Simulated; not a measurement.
Runs of the program on MnAu2. It takes space group I4/mmm (No. 139, tetragonal). The conventional cell has a = 3.363 Å, b = 3.363 Å, c = 8.592 Å, α = 90.00°, β = 90.00°, γ = 90.00°. Au (site symmetry 4mm) is surrounded by 5 Au at 2.58 to 2.93 Å and 4 Mn at 2.70 Å. Around Mn (site symmetry 4/mmm) lie 10 Au at 2.70 to 3.01 Å.

```csv
cell,target pressure (GPa),gap on the mesh (eV),pressure (GPa),moment (μB)
relaxed to 30 GPa,30,none,30.0,3.75
relaxed to 5 GPa,5,none,5.0,3.90
relaxed to 20 GPa,20,none,20.0,(a)
relaxed to 10 GPa,10,none,10.0,3.85
relaxed to 2 GPa,2,none,2.0,3.93
relaxed,0,none,0.0,(b)
```

Alike in all rows: task relaxation of cell and atoms; level PBEsol; potentials or basis built-in PAW; spin collinear, ferromagnetic start; k mesh 11 × 11 × 11; cutoff (eV) 420; smearing fermi-dirac 0.05 eV.

Question: Estimate the missing entries.

Answer: (a) 3.79; (b) 3.96.

Caveats: the plane-wave basis is chosen anew once the cell has moved, so the energies of steps on either side of that aren't comparable; the PAW data sets come from PBE, with cores solved anew for the run's functional, which leaves a small shift of forces and pressure.

A k mesh can miss the band edges, and the runs leave out spin-orbit coupling on Au.

A gap of «none» marks a metal or a gap under the smearing width.

Time and hardware: 6 timed runs behind this (PBEsol cell relaxation; inputs of 3 atoms) took 1.8 to 2.3 min of wall time each (median 2 min), on 2 threads of Arm Neoverse V1. Launch command: `dft run input.yaml --threads 2 --pin off --max-ram 5632MiB --backend cpu --events-out ev --progress --plain --runs-dir out`. The hosts were shared, so the times are rough. The program was a development build.
